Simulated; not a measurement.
## ¹⁷O NMR of the central transition in SnO2

Cell: a computed structure from the Materials Project (it need not be an observed phase) whose atoms were relaxed with r2SCAN, the cell held.

Space group Pnnm (No. 58); a = 4.7880, b = 4.8666, c = 3.2409 Å.

```csv
site,Wyckoff,site symmetry,x,y,z
Sn,2a,..2/m,0.5000,0.5000,0.5000
O,4g,..m,0.3050,0.3087,0.0000
```

One atom of each set is listed.

Computed with an electronic-structure code: DFT, r2SCAN, plane waves and PAW, scalar-relativistic, 500 eV cutoff, Γ-centred 7×7×10 k-points, Fermi–Dirac smearing 0.01 eV.

¹⁷O has I = 5/2 and Q = -25.58 mb (Pyykkö 2018); at 14.1 T its Larmor frequency is ν₀ = 81.4 MHz. Only the quadrupole interaction is simulated: positions count from each site's isotropic chemical shift, and J coupling is left out, as are shift anisotropy and dipolar coupling, which fast spinning averages.

(1) Give C_Q, η, the quadrupolar product P_Q = |C_Q|(1 + η²/3)^½, the second-order isotropic shift and the breadth of the pattern (fast magic-angle spinning) for each O site.

Results:

(1) 

```
site          first shell  C_Q (MHz)     η  P_Q (MHz)  δ_QIS (ppm)  breadth (kHz)
   O  3 Sn at 2.09–2.10 Å       6.79  0.10       6.80        -41.9           7.54
```

δ_QIS = −(ν_Q²/30ν₀²)[I(I+1) − 3/4](1 + η²/3) × 10⁶ ppm with ν_Q = 3|C_Q|/[2I(2I−1)]; it falls as 1/B₀² in ppm, and the breadth as 1/B₀ in kHz.

At O V_zz stands upright on the plane through its three neighbours (within 1°).

At this cell the r2SCAN pressure is -8 GPa, so with r2SCAN the cell would shrink if it were relaxed. The entry's cell may itself be off. Without spin–orbit coupling (the program notes it for Sn) the gradients can shift by some per cent, and by up to a factor of two, as the program warns.

The run behind this (6 atoms in its input) took 3.5 min on one thread of Arm Neoverse N1, with a peak memory of 0.74 GiB. Launch command: `dft run input.yaml --threads 1 --pin off --max-ram 3072MiB --backend cpu --events-out ev --progress --plain --runs-dir out`. The host was shared with other jobs. The program was a development build.
